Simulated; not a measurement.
# SrHN: a trial structure relaxed, part 3 of 3

Aim: relax SrHN from this start, structure listed in a database for this formula (Pnma, No. 62), and see where it ends.

DFT PBE, scalar-relativistic, plane waves, PAW. The steps go on from the part before.

## Step 4: Relaxation repeated from the new cell

The input, input.yaml:

```yaml
crystal:
  lattice:
    - [7.5270475148, 0.0, 0.0]
    - [0.0, 3.8616569684, 0.0]
    - [0.0, 0.0, 6.107082864]
  atoms:
    - { symbol: Sr, position: [0.3509911549, 0.75, 0.1673399983] }
    - { symbol: Sr, position: [0.8509911549, 0.75, 0.3326600017] }
    - { symbol: Sr, position: [0.1490088451, 0.25, 0.6673399983] }
    - { symbol: Sr, position: [0.6490088451, 0.25, 0.8326600017] }
    - { symbol: H, position: [0.0509786306, 0.25, 0.1124286598] }
    - { symbol: H, position: [0.5509786306, 0.25, 0.3875713402] }
    - { symbol: H, position: [0.4490213694, 0.75, 0.6124286598] }
    - { symbol: H, position: [0.9490213694, 0.75, 0.8875713402] }
    - { symbol: "N", position: [0.1096268069, 0.25, 0.2669620713] }
    - { symbol: "N", position: [0.6096268069, 0.25, 0.2330379287] }
    - { symbol: "N", position: [0.3903731931, 0.75, 0.7669620713] }
    - { symbol: "N", position: [0.8903731931, 0.75, 0.7330379287] }
basis:
  ecutwfc: 420
kpoints:
  mp_grid: { grid: [4, 8, 6] }
hamiltonian:
  xc: pbe
scf:
  occupations: { method: gaussian, width: 0.02 }
output:
  forces: true
  stress: true
  eigenvalues: true
relax:
  adjacent_minimum: "off"
  f_tol: 0.01
  max_steps: 80
  cell: { stress_tol: 0.05 }
```

Started as:

```sh
> dft run input.yaml --threads 1 --pin off --max-ram 2560MiB --backend cpu --events-out ev --progress --plain --runs-dir out
```

Output:

```text
Warning: RAYON_NUM_THREADS=1 ignored (pool sized by the plan → 1); use --threads N
Engine: dft, aarch64-unknown-linux-gnu
Pseudopotentials: kind: paw
Pseudopotential: Sr, paw, valence charge 10, recommended cutoff 420 eV (normal), Sr.paw
Pseudopotential: H, paw, valence charge 1, recommended cutoff 420 eV (normal), H.paw
Pseudopotential: N, paw, valence charge 5, recommended cutoff 420 eV (normal), N.paw
Functional definition: PBE
  parameter kappa = 0.804
  parameter beta = 0.06672455060314922
  exchange = pbe_x(kappa = kappa, mu = beta*pi^2/3)
  correlation = pbe_c(beta = beta)
Crystal: 12 atoms, lattice volume = 177.514 Å³
Basis set: ecut = 420 eV, 3453 PW (Γ), exchange–correlation on 108×54×90 points (8 copies of the dense FFT grid, shifted against one another)
Bands: 44, of which v1, the nominal top of the filled ones, is band 32 counted from 1 (31 counted from 0)
Symmetry: 8 space group operations
Space group: Pnma (ITA 62), of the structure as read, at distance tolerance 5.6e-5 Å
k-points: 60 of 192
Non-local potential: Sr, projectors of the file, l = 0: 3, l = 1: 2, l = 2: 2
Non-local potential: H, projectors of the file, l = 0: 2, l = 1: 1
Non-local potential: N, projectors of the file, l = 0: 2, l = 1: 2, l = 2: 1
PAW form: soft (Blöchl's): semilocal exchange-correlation on the pseudo side does not see the compensation charge
PAW one-centre angular grid: Sr, 110 points (default); XC on 64 Gauss nodes
PAW one-centre angular grid: H, 110 points (default); XC on 64 Gauss nodes
PAW one-centre angular grid: N, 110 points (default); XC on 64 Gauss nodes
Initial density: superposition of atomic densities (neutral atoms: chi_scale 0, normalization atom), corrected by the library's trained network
Initial wavefunctions: pseudopotential atomic-orbital guess
Functional: x = pbe(κ = 0.804, μ = 0.2195149727645171), c = pbe(β = 0.06672455060314922)
SCF iter   1: F=—  HF=-15784.448548 eV  |F-HF|=—  |Δ(HF+E_count)|=         —  Δρ=2.92e-3  dr2=8.79e-3  ethr=1.77e-3  ⟨swp⟩=10.8  Hψ=16208  notcnv=0  defer=19
preconditioner: auto → Resta (q_TF=auto, 2.302 Å⁻¹)  ε∞=3.1  [insulator: Δε(μ)=1.434 eV  Ē_g=14.316 eV  σ=0.020 eV  W_gap=1.00  n_scr=38 (ndim 8)  ℏωp=20.9 eV  f_vac=0.000  D(μ)=0.00/eV (n_scr^D=0)  ε∞_Penn≈3.1]
SCF iter   2: F=—  HF=-15784.446362 eV  |F-HF|=—  |Δ(HF+E_count)|=   2.19e-3  Δρ=1.43e-3  dr2=1.99e-3  ethr=1.37e-5  ⟨swp⟩=2.7  Hψ=5242  notcnv=0  defer=333
SCF iter   3: F=—  HF=-15784.446979 eV  |F-HF|=—  |Δ(HF+E_count)|=   6.17e-4  Δρ=2.04e-4  dr2=5.37e-5  ethr=3.10e-6  ⟨swp⟩=2.7  Hψ=4248  notcnv=0  defer=333
SCF iter   4: F=—  HF=-15784.447054 eV  |F-HF|=—  |Δ(HF+E_count)|=   7.46e-5  Δρ=5.50e-5  dr2=5.84e-6  ethr=8.39e-8  ⟨swp⟩=2.6  Hψ=3901  notcnv=0  defer=333
SCF iter   5: F=—  HF=-15784.447058 eV  |F-HF|=—  |Δ(HF+E_count)|=   3.99e-6  Δρ=1.97e-5  dr2=7.72e-7  ethr=9.13e-9  ⟨swp⟩=2.0  Hψ=3233  notcnv=0  defer=333
SCF iter   6: F=-15784.447058 eV  HF=-15784.447058 eV  |F-HF|=5.26e-9  |Δ(HF+E_count)|=   3.79e-7  Δρ=4.58e-6  dr2=3.76e-8  ethr=1.56e-10  ⟨swp⟩=11.7  Hψ=15652  notcnv=0
SCF 1 converged in 6 iterations: F = -15784.447058 eV  dr2 = 3.76e-8
relax step   1: F+E_penalty+E_count = -15784.44705841 eV  Δ(F+E_penalty+E_count) = +0.000e0 eV  max|allowed force component| = 6.038e-3 eV/Å  Δτ_max = 0.0000 Å  P = -0.003 GPa  Ω = 177.514 Å³  (6 SCF iters, dr2 threshold 1.00e-7 eV, accepted)
Initial density: handed on by an earlier stage of this run
Initial wavefunctions: pseudopotential atomic-orbital guess (no wavefunctions were taken with the density)
iter 1 solved again at ethr=6.48e-7 eV; its pass at ethr=3.10e-3 eV (dr2=4.15e-4 eV) is discarded
SCF iter   1: F=—  HF=-15784.447020 eV  |F-HF|=—  |Δ(HF+E_count)|=         —  Δρ=5.33e-6  dr2=5.04e-8  ethr=6.48e-7  ⟨swp⟩=4.3  Hψ=23582  notcnv=0
eigensolver tolerance schedule: the retry pair's looser diagonalisation over-reported the residual by 8226.94 of it (diagonalisation noise at an unbounded share of the residual, at the tolerance the schedule requests for it); recorded, not acted on — ethr = c·dr2/N_el stays at c = 1.0e-1
preconditioner: auto → Resta (q_TF=auto, 2.302 Å⁻¹)  ε∞=3.1  [insulator: Δε(μ)=1.452 eV  Ē_g=14.322 eV  σ=0.020 eV  W_gap=1.00  n_scr=38 (ndim 8)  ℏωp=20.9 eV  f_vac=0.000  D(μ)=0.00/eV (n_scr^D=0)  ε∞_Penn≈3.1]
SCF iter   2: F=—  HF=-15784.447058 eV  |F-HF|=—  |Δ(HF+E_count)|=   3.89e-5  Δρ=2.57e-6  dr2=1.07e-8  ethr=7.88e-11  ⟨swp⟩=3.9  Hψ=6694  notcnv=0
SCF iter   3: F=—  HF=-15784.447058 eV  |F-HF|=—  |Δ(HF+E_count)|=   6.50e-9  Δρ=1.44e-6  dr2=4.00e-9  ethr=1.67e-11  ⟨swp⟩=2.4  Hψ=3505  notcnv=0
SCF iter   4: F=—  HF=-15784.447058 eV  |F-HF|=—  |Δ(HF+E_count)|=   4.28e-9  Δρ=6.41e-7  dr2=9.24e-10  ethr=6.24e-12  ⟨swp⟩=2.0  Hψ=3241  notcnv=0
iter 5 did not close the SCF: its close was put off for the readings that it lacked (scf_convergence_deferred on its scf_iter line)
SCF iter   5: F=-15784.447058 eV  HF=-15784.447058 eV  |F-HF|=1.09e-11  |Δ(HF+E_count)|=  9.20e-10  Δρ=2.02e-7  dr2=7.42e-11  ethr=1.44e-12  ⟨swp⟩=2.7  Hψ=4213  notcnv=0
SCF iter   6: F=-15784.447058 eV  HF=-15784.447058 eV  |F-HF|=1.82e-12  |Δ(HF+E_count)|=  3.46e-11  Δρ=4.40e-8  dr2=3.33e-12  ethr=1.00e-12  ⟨swp⟩=4.7  Hψ=10327  notcnv=0
SCF 2 converged in 6 iterations: F = -15784.447058 eV  dr2 = 3.33e-12
relax step   2: F+E_penalty+E_count = -15784.44705843 eV  Δ(F+E_penalty+E_count) = -1.543e-8 eV  max|allowed force component| = 6.127e-3 eV/Å  Δτ_max = 0.0000 Å  P = -0.003 GPa  Ω = 177.514 Å³  stress off target by 3.41e-2 GPa  SCF on the basis re-selected at this cell (its energy is not comparable with the rows above)  (6 SCF iters)
basis re-selected at this cell: Δ(F+E_penalty+E_count) = -1.543e-8 eV, ΔP = -0.000 GPa vs the last step (what re-selecting the basis moved, of the pressure what is left beyond the Pulay correction that the steps carried, after the strain that the cell walked since its last selection, with what the two solves' SCF thresholds leave and, on support functions, any second-order correction that the steps lacked; it is no measure of the basis error at this ecutwfc). This SCF's stress stands 3.41e-2 GPa from its target on what of the cell is left free (relax.cell.stress_tol is 5.00e-2 GPa) and its largest allowed force component is 6.13e-3 eV/Å (relax.f_tol is 1.00e-2 eV/Å): within both
SCF converged after 6 iterations
Free energy (F): -15784.447058 eV
Harris-Foulkes:  -15784.447058 eV  (|F-HF|=1.82e-12)
Internal energy: -15784.447058 eV  (E = F + TS)
E sigma→0 (E₀):  -15784.447058 eV
Fermi energy:    7.508781 eV
--- Per-component energies (eV) ---
  E_band       = -367.467039
  E_kinetic    = 1560.770744
  E_local      = -3446.332251  (includes V_loc(G=0)·N_el)
  E_nonlocal   = 997.045424
  E_hartree    = 883.410083
  E_xc         = -974.218242
  E_vxc        = -1005.947364  (∫ρ·V_xc dr)
  E_paw        = -11288.296974  (= ΣΔE_a)
  E_vpaw       = -239.818892  (= ΣTr[D̂ρ^β])
  E_aug_tail   = -0.004905  (compensation charges beyond the density's cutoff)
  E_ewald      = -3516.820936
  E_smearing   = -0.000000  (= −TS)
  E_closure    = 0.000000  (closes the sum)
  Σ components = -15784.447058   (vs F -15784.447058, Δ=0.00e0)
--- Forces (eV/Å), atoms counted from 1 ---
  atom   1  Sr    -0.00072564     0.00000000    -0.00228896
  atom   2  Sr    -0.00072564    -0.00000000     0.00228896
  atom   3  Sr     0.00072564     0.00000000    -0.00228896
  atom   4  Sr     0.00072564    -0.00000000     0.00228896
  atom   5  H      0.00209183    -0.00000000     0.00612666
  atom   6  H      0.00209183     0.00000000    -0.00612666
  atom   7  H     -0.00209183    -0.00000000     0.00612666
  atom   8  H     -0.00209183     0.00000000    -0.00612666
  atom   9  N     -0.00299879    -0.00000000    -0.00209736
  atom  10  N     -0.00299879     0.00000000     0.00209736
  atom  11  N      0.00299879    -0.00000000    -0.00209736
  atom  12  N      0.00299879     0.00000000     0.00209736
  max |Σ_I F_I| component: 4.34e-19 eV/Å
--- Stress (GPa, compression-positive) ---
       -0.034060       0.000000       0.000000
        0.000000       0.004855       0.000000
        0.000000       0.000000       0.020418
  P = ⅓ Tr σ = -0.0029 GPa (-0.029 kbar)
--- Band table (eV; the first three rows and the last of 60) ---
  k-point 0: bands = ["-26.9119", "-26.8574", "-26.8461", "-26.8302", "-9.6376", "-9.4448", "-9.3951", "-9.3115", "-9.0685", "-8.9010", "-8.8862", "-8.7677", "-8.7444", "-8.7199", "-8.6812", "-8.6742", "-6.9158", "-6.4136", "-6.1014", "-6.0370", "2.5221", "2.5946", "2.8651", "3.2436", "4.9486", "5.0315", "5.8002", "6.0735", "6.6575", "6.7178", "6.7282", "6.7829", "8.2347", "9.3062", "10.2459", "10.6751", "10.9583", "11.3075", "11.4551", "11.6170", "11.6370", "12.6792", "12.9056", "13.1391"]
  k-point 1: bands = ["-26.9085", "-26.8615", "-26.8448", "-26.8307", "-9.6684", "-9.5055", "-9.4113", "-9.2199", "-9.0696", "-8.8993", "-8.8773", "-8.7955", "-8.7551", "-8.7163", "-8.6884", "-8.6762", "-6.8360", "-6.4129", "-6.0787", "-6.0193", "2.3379", "2.4656", "2.9127", "3.1795", "4.9245", "4.9778", "5.8043", "6.0390", "6.6563", "6.7106", "6.7257", "6.7584", "8.5692", "9.3906", "10.3099", "10.7381", "10.9050", "11.3451", "11.5563", "11.7498", "11.8009", "12.8918", "13.0331", "13.0972"]
  k-point 2: bands = ["-26.8990", "-26.8722", "-26.8413", "-26.8330", "-9.7076", "-9.6155", "-9.3708", "-9.1480", "-9.0871", "-8.9163", "-8.8527", "-8.7951", "-8.7827", "-8.7110", "-8.7067", "-8.6830", "-6.6632", "-6.4309", "-6.0273", "-5.9889", "2.1015", "2.2090", "2.8996", "3.0285", "4.8877", "4.9100", "5.8254", "5.9590", "6.6585", "6.6920", "6.7104", "6.7170", "9.3351", "9.6269", "10.4163", "10.4464", "11.1417", "11.2210", "11.9119", "12.1702", "12.3140", "12.6225", "13.0555", "13.3552"]
  k-point 59: bands = ["-26.8409", "-26.8409", "-26.8409", "-26.8409", "-9.5284", "-9.5284", "-9.5284", "-9.5284", "-8.9980", "-8.9980", "-8.9980", "-8.9980", "-8.8183", "-8.8183", "-8.8183", "-8.8183", "-6.2196", "-6.2196", "-6.2196", "-6.2196", "2.5253", "2.5253", "2.5253", "2.5253", "5.4727", "5.4727", "5.4727", "5.4727", "5.9755", "5.9755", "5.9755", "5.9755", "10.8231", "10.8231", "10.8231", "10.8231", "11.6497", "11.6497", "11.6497", "11.6497", "13.4837", "13.4837", "13.4837", "13.4837"]
--- Relaxed structure (1 steps of the walk, 1 accepted, 1 SCFs on fresh bases) ---
  F+E_penalty+E_count = -15784.44705843 eV   max|allowed force component| = 6.127e-3 eV/Å   (the final SCF, on the basis selected at the relaxed cell)
  cell:  # Å, volume = 177.5138 Å³
    - [7.5270475148, 0.0, 0.0]
    - [0.0, 3.8616569684, 0.0]
    - [0.0, 0.0, 6.107082864]
  atoms:
    - { symbol: Sr, position: [0.35099115490000005, 0.7500000000000001, 0.1673399983] }
    - { symbol: Sr, position: [0.8509911549000001, 0.7500000000000001, 0.33266000170000004] }
    - { symbol: Sr, position: [0.14900884510000004, 0.25000000000000006, 0.6673399983] }
    - { symbol: Sr, position: [0.6490088451, 0.25000000000000006, 0.8326600017000001] }
    - { symbol: H, position: [0.050978630600000005, 0.25000000000000006, 0.11242865980000001] }
    - { symbol: H, position: [0.5509786306, 0.25000000000000006, 0.38757134020000006] }
    - { symbol: H, position: [0.44902136940000004, 0.7500000000000001, 0.6124286598000002] }
    - { symbol: H, position: [0.9490213694000001, 0.7500000000000001, 0.8875713402000001] }
    - { symbol: N, position: [0.10962680690000001, 0.25000000000000006, 0.26696207130000005] }
    - { symbol: N, position: [0.6096268069, 0.25000000000000006, 0.23303792870000004] }
    - { symbol: N, position: [0.3903731931, 0.7500000000000001, 0.7669620713000002] }
    - { symbol: N, position: [0.8903731931000001, 0.7500000000000001, 0.7330379287000001] }
```

Wall time 72 s (1 thread of Arm Neoverse V1, shared host); peak memory 0.6 GiB.

Relaxation path:

```csv
step,energy from step 1 (eV/cell),largest force component (eV/Å),pressure (GPa),volume (Å³)
1,0.0000,0.0060,0.00,177.51
2,0.0000,0.0061,0.00,177.51
```

Step 1 is the start. Step 2 repeats the geometry before it on a plane-wave basis chosen anew for that cell, so its energy need not be comparable with the rows above.

|  | before | after | change |
| --- | --- | --- | --- |
| a (Å) | 7.527 | 7.527 | 0.0 % |
| b (Å) | 3.862 | 3.862 | 0.0 % |
| c (Å) | 6.107 | 6.107 | 0.0 % |
| volume (Å³/atom) | 14.79 | 14.79 | 0.0 % |
| shortest distance (Å) | 1.042 | 1.042 | 0.0 % |
| space group (0.01 Å) | Pnma | Pnma | same |

Forces and stress were held to the start's 8 operations: a distortion of lower symmetry was not tested.

## Step 5: Results

The summary covers parts 1 to 3. Changes of volume or cell count from the first structure of part 1.

Formation energies count from the elements, computed with the same settings in runs not shown here.

| quantity | value |
| --- | --- |
| cell | a = 7.527 Å, b = 3.862 Å, c = 6.107 Å, α = 90.00°, β = 90.00°, γ = 90.00° |
| space group | Pnma (No. 62) |
| volume | 14.79 Å³/atom |
| gap on the mesh | 1.45 eV |
| formation energy from the elements | -0.668 eV/atom |

What this shows: The space group stayed Pnma, and from the first guess the volume went from 13.91 to 14.79 Å³/atom. With -0.67 eV/atom it lies under the elements, which doesn't yet make it stable against other compounds of them.

The gaps are Kohn-Sham values of a semilocal functional, not quasiparticle or optical gaps. Such gaps usually fall short of the measured ones.
